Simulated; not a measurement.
## Al3Pd under changes of volume

One of the cells (15.371 Å³/atom); the others are scaled copies at fixed shape and fractional positions:

```
Pd Al
1.0
     3.94691    0.00000    0.00000
     0.00000    3.94691    0.00000
     0.00000    0.00000    3.94691
Pd Al
1 3
Direct
  0.00000 0.00000 0.00000
  0.50000 0.50000 0.00000
  0.50000 0.00000 0.50000
  0.00000 0.50000 0.50000
```

The cell comes from a database or a generator and needn't be the stable form of this composition.

- Program: an electronic-structure code
- Functional: r2SCAN
- Potentials or basis: built-in PAW
- Cutoff: 500 eV (not typed: the program's choice for these potentials)
- k mesh: 7 × 7 × 7
- Occupations: fermi-dirac, width 0.05 eV
- Spin: no spin polarisation

```tsv
volume (Å³/atom)	energy over the lowest point (meV/atom)	pressure (GPa)
14.449	?	?
14.756	3.63	3.3
15.064	0.00	0.6
15.371	1.27	-1.8
15.679	6.94	-4.0
15.986	16.52	-5.9
16.294	29.58	-7.6
```

Problem. What does the run at 14.449 Å³/atom give?

Solution. Energy over the lowest point 12.76 meV/atom; pressure 6.3 GPa.

Worked out: A Birch-Murnaghan fit of order 3 (a polynomial in V^(-2/3)) to the other rows has its minimum at 15.13 Å³/atom with B0 = V·E''(V) = 123 GPa and B' = 4.7. It gives 12.77 meV/atom at 14.449 Å³/atom, against the run's 12.76, and -dE/dV = 6.3 GPa, against 6.3.

Energies are extrapolated to zero smearing.

Caveats: the PAW data sets come from PBE, with cores solved anew for the run's functional, which leaves a small shift of forces and pressure.

Time and hardware: 7 timed runs behind this (r2SCAN single point; inputs of 4 atoms) took 2.3 to 2.9 s of wall time each (median 2.8 s), on 2 threads of Arm Neoverse V1. Launch command: `dft run input.yaml --threads 2 --pin off --max-ram 5632MiB --backend cpu --events-out ev --progress --plain --runs-dir out`. The hosts were shared, so the times are rough. The program was a development build.
